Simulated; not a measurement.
Input and command of a calculation (plane waves; scalar-relativistic PAW potentials unless the input names others):

```yaml
crystal:
  lattice:
    - [4.7121766311, 0.0, 0.0]
    - [0.0, 9.7035371733, 0.0]
    - [0.0, 0.0, 3.0257116887]
  atoms:
    - { symbol: Al, position: [0.4469945976, 0.328441208, 0.5] }
    - { symbol: Al, position: [0.5530054024, 0.671558792, 0.5] }
    - { symbol: Al, position: [0.9469945976, 0.171558792, 0.0] }
    - { symbol: Al, position: [0.0530054024, 0.828441208, 0.0] }
    - { symbol: O, position: [0.775170398, 0.2310585057, 0.5] }
    - { symbol: O, position: [0.0, 0.0, 0.0] }
    - { symbol: O, position: [0.724829602, 0.7310585057, 0.0] }
    - { symbol: O, position: [0.275170398, 0.2689414943, 0.0] }
    - { symbol: O, position: [0.224829602, 0.7689414943, 0.5] }
    - { symbol: O, position: [0.5, 0.5, 0.5] }
basis:
  ecutwfc: "520 ev"
kpoints:
  mp_grid: { grid: [6, 4, 8] }
hamiltonian:
  xc: pbe
scf:
  occupations: { method: gaussian, width: 0.05 }
  max_iter: 100
output:
  forces: true
  eigenvalues: true
  stress: true
```

```bash
dft run input.yaml --threads 2 --pin off --max-ram 5120MiB --backend cpu --events-out ev --progress --plain --runs-dir out
```

Question: What will the program do with this input?

Answer: The program refuses it, because of a cutoff in the wrong unit (basis.ecutwfc: 420 → "520 ev"). With the sound run's settings it is accepted.

Abridged log:
```
Error: YAML parse error: error: line 18 column 12: unknown unit factor `ev` — a unit is read by its exact case: `eV` is a unit here, `ev` is not
  --> <input>:18:12
   |
16 |     - { symbol: O, position: [0.5, 0.5, 0.5] }
17 | basis:
18 |   ecutwfc: "520 ev"
   |            ^ unknown unit factor `ev` — a unit is read by its exact case: `eV` is a unit here, `ev` is not
19 | kpoints:
20 |   mp_grid: { grid: [6, 4, 8] }
   |
```